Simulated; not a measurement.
A run of the program is set up as follows.

File input.yaml:

```yaml
crystal:
  lattice:
    - [0.0, 3.15085, 3.15085]
    - [3.15085, 0.0, 3.15085]
    - [3.15085, 3.15085, 0.0]
  atoms:
    - { symbol: Te, position: [0.5, 0.5, 0.5] }
    - { symbol: Sn, position: [0.0, 0.0, 0.0] }
hamiltonian:
  xc: { exchange: pbe, correlation: none }
  pseudopotentials: { kind: paw }
kpoints:
  mp_grid: { grid: [7, 7, 7] }
scf:
  occupations: { method: fermi_dirac, width: 0.05 }
output:
  forces: true
  stress: true
  write_density: true
  write_potential: true
  elf: true
  volumetric_format: npy
relax:
  f_tol: 0.01
  max_steps: 40
  cell: { stress_tol: 0.05 }
```

Potentials or basis: built-in PAW.

Command:

```sh
$ dft run input.yaml --threads 2 --pin off --max-ram 5120MiB --backend cpu --events-out ev --progress --plain --runs-dir out
```

What does it give for the relaxed volume?

40.80 Å³/atom.

What does it give for the space group after relaxing (to 0.05 Å)?

Fm-3m (No. 225).

Predict the relaxed cell.

a = 4.869 Å, b = 4.869 Å, c = 4.869 Å, α = 60.00°, β = 60.00°, γ = 60.00°.

Step by step:
| step | energy change (eV) | largest force (eV/Å) | volume (Å³) |
| --- | --- | --- | --- |
| 1 | 0.0000 | 0.0000 | 62.56 |
| 2 | -0.4259 | 0.0000 | 72.17 |
| 3 | -0.5174 | 0.0000 | 78.44 |
| 4 | -0.5270 | 0.0000 | 81.10 |
| 5 | -0.5271 | 0.0000 | 81.60 |
| 6 | -0.5301 | 0.0000 | 81.60 |

Caveat: the volume moved by over 15 %; the plane-wave basis is chosen anew once the cell has moved, so the energies of steps on either side of that aren't comparable; the volume moved by +30 % from the deposited cell, more than functionals usually miss; the PAW data sets come from PBE, with cores solved anew for the run's functional, which leaves a small shift of forces and pressure. Zero-point motion and thermal expansion aren't in these numbers.

Run time: the run behind this (2 atoms in its input) needed 9.9 s on 2 threads of Arm Neoverse N1, with a peak memory of 0.35 GiB. The host was shared with other jobs. The program was a development build.
